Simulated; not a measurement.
**AlP: energy along a strain**

AlP, P6_3mc, a = 3.888 Å, c = 6.381 Å. This isn't the usual stable structure of the compound. The program: PBE, PAW, 420 eV, Γ-centred 12×12×4 mesh on 4 atoms, Gaussian smearing 0.05 eV; no spin polarisation. Cell vectors (Å): 3.888 0.000 0.000; -1.944 3.367 0.000; 0.000 0.000 6.381. The cell is strained by x per cent times the pattern (0 0 0 1 0 0) in the order xx yy zz yz xz xy (engineering shears), with fractional coordinates held. y is the free energy over the start, V0 = 20.879 Å³/atom. Symmetry makes y even in x.

| x (%) | y (meV/atom) |
| --- | --- |
| -2.00 | 1.24 |
| -1.00 | 0.31 |
| 0.00 | 0.00 |
| 0.25 | 0.02 |
| 0.50 | 0.08 |
| 0.75 | 0.17 |
| 1.25 | 0.48 |
| 1.50 | ? |
| 1.75 | 0.95 |

**Question.** Fit y = c2 x² + c4 x⁴ to the other rows, get the stiffness along the pattern, and predict the missing energy.

**Answer.** Least squares on the rows shown. y = 0.3075 x² + 0.0006862 x⁴. The clamped-ion stiffness p·C·p = 2 × 3.075 eV × 160.2 / 20.879 Å³ = 47 GPa, which is C44 in these axes. At x = 1.50 the fit asked for gives 0.70 meV/atom. The run gave 0.70 meV/atom, the same to the digits shown.

Cost: 9 runs of about 1.6 core-minutes in all, on Intel Xeon Platinum 8488C (Sapphire Rapids) (shared hosts).